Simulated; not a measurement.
A run of the program:

Contents of input:

```
crystal:
  lattice:
    - [3.196, 0.0, 0.0]
    - [0.0, 3.196, 0.0]
    - [0.0, 0.0, 3.196]
  atoms:
    - { symbol: In, position: [0.5, 0.5, 0.5] }
    - { symbol: Rh, position: [0.0, 0.0, 0.0] }
hamiltonian:
  xc: hse06
  pseudopotentials: { kind: paw }
kpoints:
  mp_grid: { grid: [4, 4, 4] }
  band_path:
    path:
      - [[0.0, 0.0, 0.0], [0.0, 0.5, 0.0], [0.5, 0.5, 0.0], [0.0, 0.0, 0.0], [0.5, 0.5, 0.5], [0.0, 0.5, 0.0]]
      - [[0.5, 0.5, 0.0], [0.5, 0.5, 0.5]]
    npoints: 4
scf:
  occupations: { method: fermi_dirac, width: 0.05 }
  n_extra_bands: 6
output:
  forces: true
  stress: true
  eigenvalues: true
  fatbands: false
```

Hardware: 1 × NVIDIA H100 80GB HBM3 with 2 threads of AMD EPYC 7R13 Processor (Zen 3) (shared host).

Question: Estimate the wall time of this run.

Answer: Run time: 13 s on 1 × NVIDIA H100 80GB HBM3 with 2 threads of AMD EPYC 7R13 Processor (Zen 3), with other jobs on the host, peak memory 1.7 GiB. Counts: scf iterations 18, plane waves 619, k points 10, bands 21.
